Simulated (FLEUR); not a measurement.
# NbRh (P4/mmm) in FLEUR: notebook, part 2 of 2

FLEUR MaX-R8.1 (later development tree). Earlier steps stand in the parts before.

### Step 3. Band structure, TPSS

Changes to inp.xml since step 2:

```diff
@@ -10,3 +10,3 @@
       <xcFunctional name="LibXC" relativisticCorrections="F">
-         <LibXCName exchange="mgga_x_scan" correlation="mgga_c_scan"/>
+         <LibXCName exchange="mgga_x_tpss" correlation="mgga_c_tpss"/>
          <AuxGGA exchange="117" correlation="130"/>
```

The input, crystal.txt:

```
NbRh
&input cartesian=F /
2.8420000000  0.0000000000  0.0000000000
0.0000000000  2.8420000000  0.0000000000
0.0000000000  0.0000000000  3.8090000000
1.8897261246
1.0 1.0 1.0

2
45 0.5000000000  0.5000000000  0.5000000000
41 0.0000000000  0.0000000000  0.0000000000

&kpt div1=9 div2=9 div3=7 gamma=T /
```

Changes to inp.xml (bands) since step 2:

```diff
@@ -10,3 +10,3 @@
       <xcFunctional name="LibXC" relativisticCorrections="F">
-         <LibXCName exchange="mgga_x_scan" correlation="mgga_c_scan"/>
+         <LibXCName exchange="mgga_x_tpss" correlation="mgga_c_tpss"/>
          <AuxGGA exchange="117" correlation="130"/>
```

Potentials or basis: all-electron, FLAPW.

Command:

```
$ inpgen -f crystal.txt -profile fastHighL
$ # inp.xml edited to the form shown
$ fleur_MPI
$ fleur_MPI   # second run, on inp.xml (bands)
```

What it wrote:

```text
Welcome to FLEUR        (www.flapw.de)
      MaX-Release 8.1          (www.max-centre.eu)
 func_ids         231         202         231         202
 MetaGGA potential functional detected - V_tau will be computed
 Auxiliary Potential for radial basis: exchange=         117  correlation=         130
The functional 'Tao, Perdew, Staroverov & Scuseria' is an exchange functional, it belongs to the 'MGGA' family and is defined in the reference(s):
[1] J. Tao, J. P. Perdew, V. N. Staroverov, and G. E. Scuseria.,  Phys. Rev. Lett. 91, 146401 (2003)
[2] J. P. Perdew, J. Tao, V. N. Staroverov, and G. E. Scuseria.,  J. Chem. Phys. 120, 6898 (2004)
The functional 'Tao, Perdew, Staroverov & Scuseria' is a correlation functional, it belongs to the 'MGGA' family and is defined in the reference(s):
[1] J. Tao, J. P. Perdew, V. N. Staroverov, and G. E. Scuseria.,  Phys. Rev. Lett. 91, 146401 (2003)
[2] J. P. Perdew, J. Tao, V. N. Staroverov, and G. E. Scuseria.,  J. Chem. Phys. 120, 6898 (2004)
 Using same functional for VXC and EXC

 ========== k-point set info ==========
 Selected k-point list: default-1
 k-point list type: mesh
[... 37 lines left out ...]
The functional 'Hammer, Hansen, and Norskov' is an exchange functional, it belongs to the 'GGA' family and is defined in the reference(s):
[1] B. Hammer, L. B. Hansen, and J. K. Nørskov.,  Phys. Rev. B 59, 7413 (1999)
[... 75 lines left out ...]
The functional 'Hammer, Hansen, and Norskov' is an exchange functional, it belongs to the 'GGA' family and is defined in the reference(s):
[1] B. Hammer, L. B. Hansen, and J. K. Nørskov.,  Phys. Rev. B 59, 7413 (1999)
The functional 'Perdew, Burke & Ernzerhof' is a correlation functional, it belongs to the 'GGA' family and is defined in the reference(s):
[1] J. P. Perdew, K. Burke, and M. Ernzerhof.,  Phys. Rev. Lett. 77, 3865 (1996)
[2] J. P. Perdew, K. Burke, and M. Ernzerhof.,  Phys. Rev. Lett. 78, 1396 (1997)
 Using same functional for VXC and EXC
 Iteration:    15   Distance:       0.00084101 me/bohr^3
The functional 'Hammer, Hansen, and Norskov' is an exchange functional, it belongs to the 'GGA' family and is defined in the reference(s):
[1] B. Hammer, L. B. Hansen, and J. K. Nørskov.,  Phys. Rev. B 59, 7413 (1999)
The functional 'Perdew, Burke & Ernzerhof' is a correlation functional, it belongs to the 'GGA' family and is defined in the reference(s):
[1] J. P. Perdew, K. Burke, and M. Ernzerhof.,  Phys. Rev. Lett. 77, 3865 (1996)
[2] J. P. Perdew, K. Burke, and M. Ernzerhof.,  Phys. Rev. Lett. 78, 1396 (1997)
 Using same functional for VXC and EXC
 Iteration:    16   Distance:       0.00007307 me/bohr^3

 ********************************************************************
 Run finished successfully
 Stop message:
   all done
 ********************************************************************
```

output (bands):

```text
Welcome to FLEUR        (www.flapw.de)
      MaX-Release 8.1          (www.max-centre.eu)
 func_ids         231         202         231         202
 MetaGGA potential functional detected - V_tau will be computed
 Auxiliary Potential for radial basis: exchange=         117  correlation=         130
[... 34 lines left out ...]
       A convenient way of extracting and plotting the data from that file is by making use of the

 ********************************************************************
 Run finished successfully
 Stop message:
   Charge density postprocessing done.
 ********************************************************************
```

Wall time 54 s (1 thread of Arm Neoverse V2, shared host); peak memory 0.09 GiB.

What came out:

* Free energy: -234177.1438 eV
* Band gap along the path: none (metal or under the smearing width)
* Valence electrons inside the program's atomic spheres: Rh 15.62; Nb 10.71 (radii Rh 2.4, Nb 2.4 bohr)

Levels at the corners of the path, in eV from the Fermi level:
```csv
point,band 11,band 12,band 13,band 14,band 15,band 16,band 17,band 18,band 19,band 20
Γ,-5.03,-2.28,-2.28,-0.93,-0.75,1.23,4.21,4.21,4.49,4.53
X,-3.11,-2.95,-1.88,-1.57,-1.48,-1.33,1.29,2.64,2.86,7.28
M,-4.94,-4.94,0.58,1.43,3.42,3.42,3.73,3.73,3.88,6.04
Γ,-5.03,-2.28,-2.28,-0.93,-0.75,1.23,4.21,4.21,4.49,4.53
Z,-4.09,-2.47,-1.56,-1.56,-1.45,-0.58,1.35,1.97,1.97,4.13
R,-2.59,-2.41,-2.40,-0.41,1.06,1.06,1.61,3.25,4.19,4.31
A,-3.21,-3.21,-1.91,-1.91,-1.29,0.59,2.78,6.06,8.82,10.40
Z,-4.09,-2.47,-1.56,-1.56,-1.45,-0.58,1.35,1.97,1.97,4.13
X,-3.11,-2.95,-1.88,-1.57,-1.48,-1.33,1.29,2.64,2.86,7.28
R,-2.59,-2.41,-2.40,-0.41,1.06,1.06,1.61,3.25,4.19,4.31
M,-4.94,-4.94,0.58,1.43,3.42,3.42,3.73,3.73,3.88,6.04
A,-3.21,-3.21,-1.91,-1.91,-1.29,0.59,2.78,6.06,8.82,10.40
```

Core levels (eV from the Fermi level):
| atom | levels |
| --- | --- |
| 1 Rh | 1s1/2 -23024.3, 2s1/2 -3334.2, 2p1/2 -3086.3, 2p3/2 -2941.7, 3s1/2 -592.9, 3p1/2 -495.9, 3p3/2 -471.1, 3d3/2 -299.6, 3d5/2 -294.7 |
| 2 Nb | 1s1/2 -18797.8, 2s1/2 -2626.1, 2p1/2 -2409.2, 2p3/2 -2313.5, 3s1/2 -435.5, 3p1/2 -353.9, 3p3/2 -338.4, 3d3/2 -194.5, 3d5/2 -191.6 |

Caveat: the meta-GGA is that of a development version, with a GGA for the radial functions and cores and without core tails.
